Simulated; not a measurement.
# Cs3AlF6 (database structure): how the settings move a single-point run

How sensitive is a single-point run of Cs3AlF6 (database structure) to its settings? A reference run comes first, then four runs with altered input.

Program: an electronic-structure code. Level of theory: reference: DFT r2SCAN, plane waves, PAW, scalar-relativistic, no spin polarisation. These are calculated values, not measurements.

## (1) The starting structure

The structure is cubic, space group Fm-3m (No. 225). Conventional cell: a = 9.304 Å, b = 9.304 Å, c = 9.304 Å, α = 90.00°, β = 90.00°, γ = 90.00°. Cs (site symmetry -43m) has 12 F at 3.33 Å as nearest neighbours. Cs (site symmetry m-3m) is surrounded by 6 F at 2.86 Å. Around Al (site symmetry m-3m) lie 6 F at 1.79 Å. F (site symmetry 4mm) has 1 Al at 1.79 Å as nearest neighbours.

As a file:

```cif
data_structure
_symmetry_space_group_name_H-M 'P 1'
_symmetry_Int_Tables_number 1
_cell_length_a 6.5789
_cell_length_b 6.5789
_cell_length_c 6.5789
_cell_angle_alpha 60.000
_cell_angle_beta 60.000
_cell_angle_gamma 60.000
_cell_volume 201.35
loop_
_atom_site_label
_atom_site_type_symbol
_atom_site_fract_x
_atom_site_fract_y
_atom_site_fract_z
_atom_site_occupancy
Cs1 Cs 0.25000 0.25000 0.25000 1
Cs2 Cs 0.75000 0.75000 0.75000 1
Cs3 Cs 0.00000 0.00000 0.00000 1
Al1 Al 0.50000 0.50000 0.50000 1
F1 F 0.30760 0.69240 0.30760 1
F2 F 0.30760 0.69240 0.69240 1
F3 F 0.69240 0.30760 0.69240 1
F4 F 0.69240 0.30760 0.30760 1
F5 F 0.30760 0.30760 0.69240 1
F6 F 0.69240 0.69240 0.30760 1
```

## (2) The reference run

File input.yaml:

```yaml
crystal:
  lattice:
    - [0.0, 4.651988, 4.651988]
    - [4.651988, 0.0, 4.651988]
    - [4.651988, 4.651988, 0.0]
  atoms:
    - { symbol: Cs, position: [0.25, 0.25, 0.25] }
    - { symbol: Cs, position: [0.75, 0.75, 0.75] }
    - { symbol: Cs, position: [0.0, 0.0, 0.0] }
    - { symbol: Al, position: [0.5, 0.5, 0.5] }
    - { symbol: F, position: [0.3076, 0.6924, 0.3076] }
    - { symbol: F, position: [0.3076, 0.6924, 0.6924] }
    - { symbol: F, position: [0.6924, 0.3076, 0.6924] }
    - { symbol: F, position: [0.6924, 0.3076, 0.3076] }
    - { symbol: F, position: [0.3076, 0.3076, 0.6924] }
    - { symbol: F, position: [0.6924, 0.6924, 0.3076] }
  symmetry: { tolerance: 0.0003 }
kpoints:
  mp_grid: { grid: [4, 4, 4], shift: [0, 0, 0] }
magnetization:
  spin_polarized: false
scf:
  occupations: { method: fermi_dirac }
hamiltonian:
  pseudopotentials: { kind: paw }
  xc: r2scan
basis:
  ecutwfc: 500
output:
  forces: true
  stress: true
  eigenvalues: true
```

Launch:

```sh
> dft run input.yaml --threads 1 --pin off --max-ram 2560MiB --backend cpu --events-out ev --progress --plain --runs-dir out
```

## (3) Changed: spin_polarized true, occupations.method tetrahedron, xc_grid 1

input.yaml: that of step 2 with these lines changed.

```diff
@@ -20,5 +20,5 @@
 magnetization:
-  spin_polarized: false
+  spin_polarized: true
 scf:
-  occupations: { method: fermi_dirac }
+  occupations: { method: tetrahedron }
 hamiltonian:
@@ -28,2 +28,3 @@
   ecutwfc: 500
+  xc_grid: 1
 output:
```

## (4) Changing settings: lower_state_search standard

input.yaml: that of step 2 with these lines changed.

```diff
@@ -23,2 +23,3 @@
   occupations: { method: fermi_dirac }
+  lower_state_search: standard
 hamiltonian:
```

## (5) Changing settings: mixing.algorithm anderson, mixing.beta 0.05, mixing.ndim 4

input.yaml: that of step 2 with these lines changed.

```diff
@@ -23,2 +23,3 @@
   occupations: { method: fermi_dirac }
+  mixing: { algorithm: anderson, beta: 0.05, ndim: 4 }
 hamiltonian:
```

## (6) Changed: occupations.method gaussian, occupations.width 0.01, accuracy medium

input.yaml: that of step 2 with these lines changed.

```diff
@@ -22,3 +22,3 @@
 scf:
-  occupations: { method: fermi_dirac }
+  occupations: { method: gaussian, width: 0.01 }
 hamiltonian:
@@ -32 +32,2 @@
   eigenvalues: true
+accuracy: medium
```

What does the calculation give? Wanted: for each run, ending; energy change; pressure; gap; force.

**Answer**, as computed:

| run | ending | energy change | pressure (GPa) | gap (eV) | force (eV/Å) | cycles | time |
| --- | --- | --- | --- | --- | --- | --- | --- |
| reference | converged | 0 | 0.8 | 7.19 | 0.69 | 6 | 12 s |
| 1: spin_polarized true, occupations.method tetrahedron, xc_grid 1 | converged | -0.3 meV/atom (σ→0) | 0.9 | 7.19 | 0.70 | 9 | 12 s |
| 2: lower_state_search standard | converged | 0.0 meV/atom | 0.8 | 7.19 | 0.69 | 6 | 13 s |
| 3: mixing.algorithm anderson, mixing.beta 0.05, mixing.ndim 4 | converged | 0.0 meV/atom | 0.8 | 7.19 | 0.69 | 13 | 16 s |
| 4: occupations.method gaussian, occupations.width 0.01, accuracy medium | converged | 0.0 meV/atom (σ→0) | 0.8 | 7.19 | 0.69 | 6 | 12 s |

Residual by cycle in the longest SCF loop of each run; runs are numbered as in the table. The quantity is the density residual dr2, in eV.

| cycle | reference | run 1 | run 2 | run 3 | run 4 |
| --- | --- | --- | --- | --- | --- |
| 1 | 0.109 | 27 | 0.109 | 0.109 | 0.108 |
| 2 | 0.013 | 7.29 | 0.013 | 0.107 | 0.0131 |
| 3 | 0.00218 | 2.03 | 0.00218 | 0.0551 | 0.00208 |
| 4 | 6.7e-5 | 0.0425 | 6.7e-5 | 0.00849 | 5.9e-5 |
| 5 | 4.0e-6 | 0.00189 | 4.0e-6 | 0.00723 | 2.7e-6 |
| 6 | 9.1e-8 | 1.1e-4 | 9.1e-8 | 0.00117 | 9.7e-8 |
| 8 | - | 5.4e-7 | - | 1.3e-4 | - |
| 9 | - | 1.7e-8 | - | 3.6e-6 | - |
| 10 | - | - | - | 3.0e-6 | - |
| 11 | - | - | - | 2.7e-6 | - |
| 12 | - | - | - | 1.3e-6 | - |
| 13 | - | - | - | 6.7e-8 | - |

**Reading.** The pressure spans 0.8 to 0.9 GPa over the reference and the converged variants. The gap of the reference lacks spin-orbit coupling, though the cell holds Cs.

These are semilocal Kohn-Sham gaps, which aren't the measured quantity. Such gaps usually fall short of the measured ones.

Cost: 5 timed runs behind this (inputs of 10 atoms) needed 12 to 16 s of wall time each (median 12 s), on one thread of Arm Neoverse V1. The hosts were shared with other jobs. The program was a development build.
